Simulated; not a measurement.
**Response of YB$_{2}$ to small distortions**

```
Y B
1.0
     3.30420    0.00000    0.00000
    -1.65210    2.86152    0.00000
     0.00000    0.00000    3.84650
Y B
1 2
Cartesian
  0.0000 0.0000 0.0000
  0.0000 1.9077 1.9232
  1.6521 0.9538 1.9232
```

Atoms are numbered in the order listed.

The cell comes from COD entry 1510853, which wasn't checked; take it as a given geometry.

Spin polarisation is left out, and whether a magnetic state lies lower isn't shown here.

These are results of DFT, PBEsol, all-electron LAPW, scalar-relativistic, not measurements.

Sampling and basis: a Γ-centred 11×11×9 k mesh, Fermi–Dirac smearing of 0.03 eV, basis error target 1 meV/atom, no spin polarisation.

The unchanged cell is at -4.05 GPa.

In a metal, stresses and small energies carry noise from the k mesh.

x, y and z are the Cartesian axes of the cell as listed; fractional coordinates follow a strain, and an engineering shear is twice the off-diagonal strain component.

With equal xy, yz and zx engineering shear strains of -2 %: energy change +7 meV/atom; stress change (xx, yy, zz, yz, xz, xy) 0.10, 0.16, 0.31, 3.22, 3.21, 3.41 GPa, compression positive; change of the force on B3 (0.112, -0.003, 0.007) eV/Å.

With equal xy, yz and zx engineering shear strains of -1 %: energy change +2 meV/atom; stress change (xx, yy, zz, yz, xz, xy) 0.03, 0.04, 0.08, 1.60, 1.59, 1.68 GPa, compression positive; change of the force on B3 (0.053, -0.001, 0.001) eV/Å.

Q: With this change (equal xy, yz and zx engineering shear strains of +1 %), what becomes of the energy and stress and forces?

A: Energy change +2 meV/atom; stress change (xx, yy, zz, yz, xz, xy) 0.03, 0.04, 0.08, -1.58, -1.58, -1.67 GPa, compression positive; change of the force on B2 (0.050, 0.001, -0.002) eV/Å.

Q: With this change (equal xy, yz and zx engineering shear strains of +2 %), what becomes of the energy and stress and forces?

A: Energy change +7 meV/atom; stress change (xx, yy, zz, yz, xz, xy) 0.12, 0.16, 0.30, -3.16, -3.15, -3.35 GPa, compression positive; change of the force on B2 (0.100, 0.004, -0.007) eV/Å.

Run times: 5 timed runs behind this (inputs of 3 atoms) needed 26 s to 3.3 min of wall time each (median 3.1 min), on one thread of Arm Neoverse N1 or Arm Neoverse V1. Launch command: `dft run input.yaml --threads 1 --pin off --max-ram 4096MiB --backend cpu --events-out ev --progress --plain --runs-dir out`. The hosts were shared, and the program was a development build.
